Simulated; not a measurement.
# Levels of theory for CaAlF₅ (C2/c)

All numbers come from a plane-wave code. Spin-unpolarised throughout; all numbers are computed.

Structure: CaAlF₅ (C2/c) from a database structure, at its r2SCAN minimum. Ca is surrounded by 7 F at 2.21–2.49 Å; Al is surrounded by 6 F at 1.76–1.87 Å; F is surrounded by 1 Al at 1.76 Å and 1 Ca at 2.21 Å; F is surrounded by 2 Al at 1.87 Å and 1 Ca at 2.49 Å; F is surrounded by 1 Al at 1.81 Å and 2 Ca at 2.29–2.34 Å.

Space group C2/c (No. 15). a = 8.722 Å, b = 6.310 Å, c = 7.324 Å, α = 90.00°, β = 114.95°, γ = 90.00°

| atom | site | symmetry | x | y | z |
| --- | --- | --- | --- | --- | --- |
| Ca | 4e | 2 | 0.0000 | 0.4552 | 0.7500 |
| Al | 4a | -1 | 0.0000 | 0.0000 | 0.0000 |
| F | 8f | 1 | 0.7219 | 0.5190 | 0.1139 |
| F | 4e | 2 | 0.0000 | 0.9402 | 0.2500 |
| F | 8f | 1 | 0.9875 | 0.7164 | 0.5274 |

On this one geometry the levels give:
```
 level  k mesh  gap (eV)    kind  edges  least direct gap (eV)
   PBE   6×6×4      7.41  direct      Γ                   7.41
r2SCAN   6×6×4      8.21  direct      Γ                   8.21
 HSE06   4×4×2      9.63  direct      Γ                   9.63
  PBE0   4×4×2     10.41  direct      Γ                  10.41
```
PBE: smearing of 0.02 eV; the others have fixed occupations.
Wave cutoffs: 420 eV, 500 eV (r2SCAN).

The HSE06 gap is direct at Γ: 9.63 eV.

r2SCAN covers 36 % of the step from PBE to HSE06. Among these functionals the gap stays direct.

r2SCAN (ground state on 4×4×4): The clamped-ion dielectric constant comes out as 1.95 along x and y, 1.96 along z. Born charges, averaged over directions: Ca +2.34, Al +2.94, F -1.06 to -1.04 e. The program notes that the ground state's band table doesn't vouch for all the bands that the response reads.

On the PBEsol cell (a = 8.718 Å, b = 6.313 Å, c = 7.350 Å, β = 115.0°), with PBEsol: The zone-centre optical frequencies run from 53 to 682 cm⁻¹, none imaginary (the rest of the zone wasn't tested). With the long-range field the highest mode reaches 769 cm⁻¹. ε∞: 2.05, 2.04 and 2.05 along x, y and z. With the ions relaxed, ε⁰ is a tensor with principal values 4.7, 6.7, 7.2. Born charges, averaged over directions: Ca +2.37, Al +2.94, F -1.07 to -1.05 e. The program notes that the ground state's band table doesn't vouch for all the bands that the response reads.

The meshes of the hybrids are coarse, so their gaps aren't converged to the digits shown.

Cost: 9 timed runs behind this needed 7 to 52 s of wall time each (median 17 s), on one NVIDIA H100 GPU, with 2 threads of AMD EPYC 7R13 (Zen 3). For example: r2SCAN single point (14 atoms), 7 s; PBE band structure (14 atoms), 8.1 s; r2SCAN relaxation (14 atoms), 17 s; PBEsol relaxation (14 atoms), 17 s; PBEsol phonon run, 43 s; HSE06 single point (14 atoms), 48 s. The times give a sense of scale, and aren't a controlled comparison. The hosts were shared, and the program was a development build.
